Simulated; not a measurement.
# Density of states of SnPd3

```
CELL_PARAMETERS angstrom
3.96700 0.00000 0.00000
0.00000 3.96700 0.00000
0.00000 0.00000 3.96700
ATOMIC_POSITIONS crystal
Sn 0.00000 0.00000 0.00000
Pd 0.50000 0.50000 0.00000
Pd 0.00000 0.50000 0.50000
Pd 0.50000 0.00000 0.50000
```

The cell comes from COD entry 9004160, which wasn't checked; take it as a given geometry.

Spin polarisation is left out, and whether a magnetic state lies lower isn't shown here.

Spin–orbit coupling is left out, though it moves levels of the heavy atoms by tenths of an eV or more.

All numbers below come from an electronic-structure code, DFT, PBE, all-electron LAPW, scalar-relativistic.

Numerical set-up: a Γ-centred 8×8×8 k mesh, Fermi–Dirac smearing of 0.05 eV, basis error target 1 meV/atom, no spin polarisation.

Question: Which of the resolved shells contributes most within 0.3 eV of the Fermi level?

Answer: Pd 4d, with 81 % of all states there; Sn 5p follows with 10 %.

Question: Where is the centre of the filled Pd 4d states between -14 eV and the top of the filled states?

Answer: -2.82 eV from the Fermi level.

Question: Tabulate the density of states.

Answer: States per eV and cell, averaged over 0.4 eV, from -10.6 to 6.8 eV, with energies (bin centres) from the Fermi level; empty bins are left out. The partial columns, the largest 5 alone, are projections on Löwdin-orthogonalised atomic shells (those that the program's projection atoms carry: the occupied ones and, for some elements, an empty d or f shell; other empty shells have no column), summed over atoms of an element. Weights on diffuse s and p shells depend on that basis and aren't pure angular character.
| E (eV) | total | Pd 4d | Sn 5p | Sn 5s | Pd 4s | Pd 4p |
| --- | --- | --- | --- | --- | --- | --- |
| -10.5 | 0.02 | 0.00 | 0.00 | 0.01 | 0.00 | 0.00 |
| -10.1 | 0.23 | 0.01 | 0.03 | 0.18 | 0.00 | 0.00 |
| -9.7 | 0.41 | 0.02 | 0.07 | 0.30 | 0.01 | 0.00 |
| -9.3 | 0.62 | 0.05 | 0.10 | 0.44 | 0.01 | 0.00 |
| -8.9 | 1.16 | 0.14 | 0.15 | 0.84 | 0.01 | 0.01 |
| -8.5 | 2.22 | 0.61 | 0.15 | 1.42 | 0.01 | 0.01 |
| -8.1 | 0.36 | 0.10 | 0.01 | 0.24 | 0.00 | 0.00 |
| -6.5 | 0.04 | 0.01 | 0.03 | 0.00 | 0.00 | 0.00 |
| -6.1 | 0.49 | 0.15 | 0.31 | 0.01 | 0.01 | 0.00 |
| -5.7 | 2.04 | 0.88 | 1.04 | 0.04 | 0.04 | 0.01 |
| -5.3 | 2.60 | 1.48 | 1.00 | 0.03 | 0.03 | 0.01 |
| -4.9 | 4.06 | 2.77 | 1.17 | 0.01 | 0.03 | 0.01 |
| -4.5 | 6.07 | 5.31 | 0.66 | 0.02 | 0.01 | 0.01 |
| -4.1 | 7.01 | 6.45 | 0.45 | 0.01 | 0.01 | 0.01 |
| -3.7 | 6.78 | 6.23 | 0.44 | 0.02 | 0.00 | 0.01 |
| -3.3 | 6.26 | 5.74 | 0.39 | 0.01 | 0.00 | 0.01 |
| -2.9 | 6.82 | 6.25 | 0.43 | 0.01 | 0.00 | 0.01 |
| -2.5 | 3.90 | 3.52 | 0.29 | 0.02 | 0.00 | 0.01 |
| -2.1 | 7.40 | 7.12 | 0.18 | 0.01 | 0.00 | 0.00 |
| -1.7 | 9.56 | 9.21 | 0.21 | 0.02 | 0.00 | 0.01 |
| -1.3 | 7.07 | 6.38 | 0.23 | 0.22 | 0.00 | 0.00 |
| -0.9 | 4.28 | 3.38 | 0.26 | 0.21 | 0.00 | 0.00 |
| -0.5 | 4.57 | 3.71 | 0.31 | 0.20 | 0.00 | 0.00 |
| -0.1 | 1.16 | 0.97 | 0.09 | 0.03 | 0.00 | 0.00 |
| 0.3 | 0.44 | 0.22 | 0.11 | 0.00 | 0.00 | 0.00 |
| 0.7 | 1.04 | 0.50 | 0.39 | 0.01 | 0.00 | 0.00 |
| 1.1 | 2.51 | 1.10 | 1.08 | 0.05 | 0.00 | 0.01 |
| 1.5 | 1.63 | 0.56 | 0.72 | 0.08 | 0.00 | 0.00 |
| 1.9 | 1.30 | 0.37 | 0.59 | 0.08 | 0.00 | 0.00 |
| 2.3 | 1.28 | 0.30 | 0.58 | 0.09 | 0.00 | 0.00 |
| 2.7 | 1.30 | 0.26 | 0.57 | 0.08 | 0.00 | 0.00 |
| 3.1 | 0.99 | 0.17 | 0.43 | 0.06 | 0.00 | 0.00 |
| 3.5 | 0.76 | 0.12 | 0.33 | 0.05 | 0.00 | 0.00 |
| 3.9 | 0.68 | 0.09 | 0.27 | 0.04 | 0.00 | 0.00 |
| 4.3 | 0.74 | 0.08 | 0.25 | 0.03 | 0.00 | 0.00 |
| 4.7 | 1.04 | 0.07 | 0.21 | 0.03 | 0.00 | 0.00 |
| 5.1 | 1.16 | 0.05 | 0.09 | 0.02 | 0.00 | 0.00 |
| 5.5 | 1.30 | 0.04 | 0.05 | 0.01 | 0.00 | 0.00 |
| 5.9 | 1.50 | 0.04 | 0.04 | 0.01 | 0.00 | 0.00 |
| 6.3 | 1.43 | 0.03 | 0.05 | 0.01 | 0.00 | 0.00 |
| 6.7 | 1.38 | 0.03 | 0.06 | 0.01 | 0.00 | 0.00 |

The run behind this (4 atoms in its input) took 1.9 min of wall time on one thread of Arm Neoverse V1, with a peak memory of 0.58 GiB. Command: `dft run input.yaml --threads 1 --pin off --max-ram 4096MiB --backend cpu --events-out ev --progress --plain --runs-dir out`. The host was shared, and the program was a development build.
